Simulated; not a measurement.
Input and command of a calculation (plane waves; scalar-relativistic PAW potentials unless the input names others):

```yaml
crystal:
  lattice:
    - [2.842074722, 1.6408726058, 2.322131148]
    - [-2.842074722, 1.6408726058, 2.322131148]
    - [0.0, -6.5634904232, 4.644262296]
  atoms:
    - { symbol: Sc, position: [-0.0184167672, 0.007313746, 1.2137e-06] }
    - { symbol: Sc, position: [0.0184167672, -0.007313746, 0.4999987863] }
    - { symbol: F, position: [0.5170630394, -0.0098797514, 0.4999250982] }
    - { symbol: F, position: [0.4829369606, 0.0102183888, 0.9999055832] }
    - { symbol: F, position: [0.9746048136, 0.506779449, 9.62958e-05] }
    - { symbol: F, position: [1.025056549, 0.493220551, 0.5000730228] }
    - { symbol: F, position: [0.0002023538, 0.9998438041, 0.2499963018] }
    - { symbol: F, position: [0.0001362836, 0.9998175585, 0.7500036982] }
basis:
  ecutwfc: 420
kpoints:
  mp_grid: { grid: [6, 6, 4] }
hamiltonian:
  xc: pbesol
scf:
  occupations: { method: gaussian, width: 0.05 }
  mixing: { algorithm: anderson, beta: 0.001, ndim: 1 }
  max_iter: 50
output:
  forces: true
  eigenvalues: true
  stress: true
```

```bash
dft run input.yaml --threads 2 --pin off --max-ram 5120MiB --backend cpu --events-out ev --progress --plain --runs-dir out
```

Abridged log:
```
Basis set: ecut = 420 eV, 2547 PW (Γ), exchange–correlation on 54×54×108 points (8 copies of the dense FFT grid, shifted against one another)
Bands: 40, of which v1, the nominal top of the filled ones, is band 32 counted from 1 (31 counted from 0)
Symmetry: 1 space group operations
k-points: 76 of 144 (time reversal used)
SCF iter   1: F=—  HF=-9040.415147 eV  |F-HF|=—  |Δ(HF+E_count)|=         —  Δρ=1.27e-2  dr2=1.28e-1  ethr=1.77e-3  ⟨swp⟩=4.7  Hψ=11814  notcnv=0
SCF iter   2: F=—  HF=-9040.414716 eV  |F-HF|=—  |Δ(HF+E_count)|=   4.31e-4  Δρ=1.27e-2  dr2=1.28e-1  ethr=2.00e-4  ⟨swp⟩=1.0  Hψ=3648  notcnv=0
SCF iter   3: F=—  HF=-9040.414546 eV  |F-HF|=—  |Δ(HF+E_count)|=   1.70e-4  Δρ=1.27e-2  dr2=1.27e-1  ethr=2.00e-4  ⟨swp⟩=1.0  Hψ=2904  notcnv=0
SCF iter   4: F=—  HF=-9040.414380 eV  |F-HF|=—  |Δ(HF+E_count)|=   1.66e-4  Δρ=1.26e-2  dr2=1.27e-1  ethr=1.99e-4  ⟨swp⟩=1.0  Hψ=2904  notcnv=0
SCF iter   5: F=—  HF=-9040.414215 eV  |F-HF|=—  |Δ(HF+E_count)|=   1.65e-4  Δρ=1.26e-2  dr2=1.26e-1  ethr=1.98e-4  ⟨swp⟩=1.0  Hψ=2904  notcnv=0
SCF iter   6: F=—  HF=-9040.414050 eV  |F-HF|=—  |Δ(HF+E_count)|=   1.64e-4  Δρ=1.26e-2  dr2=1.26e-1  ethr=1.97e-4  ⟨swp⟩=1.0  Hψ=2904  notcnv=0
SCF iter   7: F=—  HF=-9040.413887 eV  |F-HF|=—  |Δ(HF+E_count)|=   1.63e-4  Δρ=1.25e-2  dr2=1.25e-1  ethr=1.96e-4  ⟨swp⟩=1.0  Hψ=2904  notcnv=0
SCF iter   8: F=—  HF=-9040.413724 eV  |F-HF|=—  |Δ(HF+E_count)|=   1.63e-4  Δρ=1.25e-2  dr2=1.24e-1  ethr=1.95e-4  ⟨swp⟩=1.0  Hψ=2904  notcnv=0
   ...
SCF iter  29: F=—  HF=-9040.410483 eV  |F-HF|=—  |Δ(HF+E_count)|=   1.46e-4  Δρ=1.19e-2  dr2=1.13e-1  ethr=1.77e-4  ⟨swp⟩=1.0  Hψ=2904  notcnv=0
SCF iter  30: F=—  HF=-9040.410337 eV  |F-HF|=—  |Δ(HF+E_count)|=   1.46e-4  Δρ=1.19e-2  dr2=1.12e-1  ethr=1.76e-4  ⟨swp⟩=1.0  Hψ=2904  notcnv=0
SCF iter  31: F=—  HF=-9040.410192 eV  |F-HF|=—  |Δ(HF+E_count)|=   1.45e-4  Δρ=1.18e-2  dr2=1.12e-1  ethr=1.75e-4  ⟨swp⟩=1.0  Hψ=2904  notcnv=0
SCF iter  32: F=—  HF=-9040.410149 eV  |F-HF|=—  |Δ(HF+E_count)|=   4.33e-5  Δρ=1.18e-2  dr2=1.11e-1  ethr=1.56e-6  ⟨swp⟩=4.2  Hψ=11634  notcnv=0
Mixer restart at iter 32: flushing history
iteration 32: the SCF's residuals had fallen too slowly under its mixing. It goes on by minimising its free energy, and can end on another state than longer mixing would; under `scf.algorithm: density_mixing` no SCF does so, but by `scf.convergence.dm_fallback`
SCF iter  33: F=—  HF=-9040.424580 eV  |F-HF|=—  |Δ(HF+E_count)|=   1.44e-2  Δρ=1.44e-2  dr2=1.46e-1  ethr=1.56e-6  ⟨swp⟩=5.0  Hψ=22320  notcnv=0
SCF iter  34: F=—  HF=-9040.380022 eV  |F-HF|=—  |Δ(HF+E_count)|=   4.46e-2  Δρ=5.02e-4  dr2=1.99e-4  ethr=1.56e-6  ⟨swp⟩=5.8  Hψ=13220  notcnv=0
SCF iter  35: F=-9040.379927 eV  HF=-9040.379927 eV  |F-HF|=1.54e-8  |Δ(HF+E_count)|=   9.48e-5  Δρ=1.08e-5  dr2=5.83e-8  ethr=1.56e-10  ⟨swp⟩=7.0  Hψ=14822  notcnv=0
SCF iter  36: F=-9040.379927 eV  HF=-9040.379927 eV  |F-HF|=1.54e-8  |Δ(HF+E_count)|=  2.18e-11  Δρ=1.08e-5  dr2=5.83e-8  ethr=9.11e-11  ⟨swp⟩=1.7  Hψ=12499  notcnv=0
SCF 1 converged in 36 iterations: F = -9040.379927 eV  dr2 = 5.83e-8
SCF converged after 36 iterations
Free energy (F): -9040.379927 eV
Harris-Foulkes:  -9040.379927 eV  (|F-HF|=1.54e-8)
Internal energy: -9040.379927 eV  (E = F + TS)
E sigma→0 (E₀):  -9040.379927 eV
Fermi energy:    2.797055 eV
--- Forces (eV/Å), atoms counted from 1 ---
  atom   1  Sc     0.04504960     0.01104446     0.01601908
  atom   2  Sc    -0.04499050    -0.01108590    -0.01599523
  atom   3  F     -0.01876343    -0.00402764    -0.00410501
  atom   4  F      0.01988445     0.00211023     0.00408187
  atom   5  F      0.02316773     0.00876709     0.01111736
  atom   6  F     -0.02205076    -0.00682872    -0.01106115
  atom   7  F     -0.00116449    -0.00001483    -0.00005528
  atom   8  F     -0.00113253     0.00003533    -0.00000168
--- Stress (GPa, compression-positive) ---
       -0.017827       0.009075       0.012742
        0.009075      -0.092947       0.090367
        0.012742       0.090367      -0.054204
  P = ⅓ Tr σ = -0.0550 GPa (-0.550 kbar)
```

One setting here is unusual or wrong in general: mixing far too weak (scf.mixing: not typed → {"algorithm": "anderson", "beta": 0.001, "ndim": 1}). For this cell it did little harm to the result: the run converged in 36 SCF iterations (reference: 8) with an energy at zero smearing within 0.01 meV/atom of the reference's, pressure -0.05 GPa, largest force 0.049 eV/Å, gap on the mesh 6.25 eV. A reference run from the same start on usual settings converged with pressure -0.06 GPa, largest force 0.049 eV/Å, gap on the mesh 6.25 eV.

The run took 47 s on 2 threads of Intel(R) Xeon(R) 6975P-C (Granite Rapids), on a shared host, peak memory 1 GiB.